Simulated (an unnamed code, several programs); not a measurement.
RbLuS2 (from a published structure), relaxed with r2SCAN in the unnamed code (plane waves, PAW): space group R-3m (No. 166), trigonal; a = 3.977 Å, c = 22.907 Å in the conventional setting, 26.15 Å³ an atom. Rb is surrounded by 6 S at 3.30 Å; Lu is surrounded by 6 S at 2.71 Å; S is surrounded by 3 Lu at 2.71 Å and 3 Rb at 3.30 Å. The cell was then scaled with its shape and fractional coordinates held, which makes it stiffer than a relaxed compression. No spin polarisation; the structure comes from an open crystallographic database, the properties from the calculation.

```tsv
V (Å³/atom)	E (meV/atom)
24.577	18.79
25.362	4.42
26.146	0.00
27.715	15.58
```

(1) Pass a cubic E = c₀ + c₁u + c₂u² + c₃u³, with u = V − 25.950 Å³, through these points.

(2) Where is the minimum, and what bulk modulus follows?

(3) Predict the energy and the pressure at the withheld volume, 26.930 Å³.

## Answers

(1) c₀ = 0.25, c₁ = -2.669, c₂ = 7.254, c₃ = -0.4646 (meV and Å³).

(2) dE/du = 0 at u = +0.187, so V₀ = 26.14 Å³. B = V₀ d²E/dV² = 26.14 × (2c₂ + 6c₃u) = 26.14 × 13.986 = 366 meV/Å³, and 1 meV/Å³ is 0.16022 GPa: 59 GPa. A third-order Birch-Murnaghan fit to all five points gives 26.14 Å³ and 58 GPa.

(3) With u = +0.980: E ≈ 4.16 meV and P = −dE/dV ≈ -1.64 GPa. The run gives 4.13 meV and, from its stress, -1.63 GPa.

Run times: 5 of the runs behind this (r2SCAN single point; inputs of 4 atoms) took 7.6 to 8.6 s of wall time each (median 7.8 s), on 2 threads of Arm Neoverse V1. Launch command: `dft run input.yaml --threads 2 --pin off --max-ram 2764MiB --backend cpu --events-out ev --progress --plain --runs-dir out`. The hosts were shared with other jobs. The unnamed code was a development build.
